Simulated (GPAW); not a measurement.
Input of a GPAW 26.7.0 run:

Contents of run.py:

```python
from ase import Atoms
from ase.dft.bandgap import bandgap
from ase.io import write
from gpaw import GPAW, PW, setup_paths
from gpaw.response.df import DielectricFunction

setup_paths.insert(0, '.')

atoms = Atoms(['Ir', 'Nb'],
              cell=[[2.850347435, 0.0, 0.0],
                    [0.0, 2.850347435, 0.0],
                    [0.0, 0.0, 3.861]],
              scaled_positions=[[0.0, 0.0, 0.0],
                                [0.5, 0.5, 0.5]],
              pbc=True)

calc = GPAW(mode=PW(500),
            xc='AM05',
            kpts={'size': (8, 8, 6), 'gamma': True},
            occupations={'name': 'fermi-dirac', 'width': 0.05},
            nbands=27,
            convergence={'density': 1e-06},
            maxiter=150,
            txt='gpaw.txt')
atoms.calc = calc
energy = atoms.get_potential_energy()
calc.write('gs.gpw')
write('result.traj', atoms)
print(f'Energy: {energy:.6f} eV')
print('Fermi level:', round(calc.get_fermi_level(), 4), 'eV')
print(f'Gap: {bandgap(calc)[0]:.4f} eV, direct: {bandgap(calc, direct=True)[0]:.4f} eV')

dense = calc.fixed_density(kpts={'size': (21, 21, 15), 'gamma': True},
                           nbands=40, convergence={'bands': 34, 'eigenstates': 1e-7},
                           update_fermi_level=True, txt='dense.txt')
dense.write('dense.gpw', mode='all')

df = DielectricFunction('dense.gpw', frequencies={'type': 'nonlinear', 'domega0': 0.05, 'omega2': 10},
                        eta=0.1, ecut=50, nbands=34, rate='eta', txt='df.txt')
for direction in ['x', 'z']:
    df.get_dielectric_function(xc='RPA', direction=direction, filename=f'df_{direction}.csv')
```

Potentials or basis: PAW data sets generated in the run's folder for this functional, pw.

Launch:

```console
$ gpaw-setup -f AM05 Ir Nb
$ OMP_NUM_THREADS=1 python run.py
```

Question: Estimate the band gap on the k mesh.

Answer: None (metal or under the smearing width).

Dielectric function (mean over the directions given):
```
energy (eV)  real part  imaginary part
       0.67     -99.26           60.89
       1.54       2.15           15.82
       2.54      -0.19           24.94
       3.56      -4.60           15.15
       4.44      -3.16           12.74
       5.38      -4.46           11.43
       6.39      -4.93            6.42
       7.38      -2.94            4.54
       8.25      -2.23            3.53
       9.27      -1.79            3.57
      10.26      -1.63            2.56
      11.31      -1.22            2.08
      12.19      -0.82            2.01
      13.24      -0.35            1.55
      14.22      -0.05            1.77
      15.26       0.07            1.97
      16.21      -0.22            2.14
      17.36      -0.65            2.03
      18.58      -0.68            1.46
      19.87      -0.67            0.94
```

Caveat: the intraband term hangs on this k mesh; the long-wavelength limit can be off by several per cent where d states take part; independent-particle spectra lack excitons. Spin-orbit coupling is left out, which matters for the levels of Ir.

Cost: the GPAW run behind this (2 atoms in its input) took 6.5 min (wall time) on one thread of Arm Neoverse V1. The host was shared with other jobs.
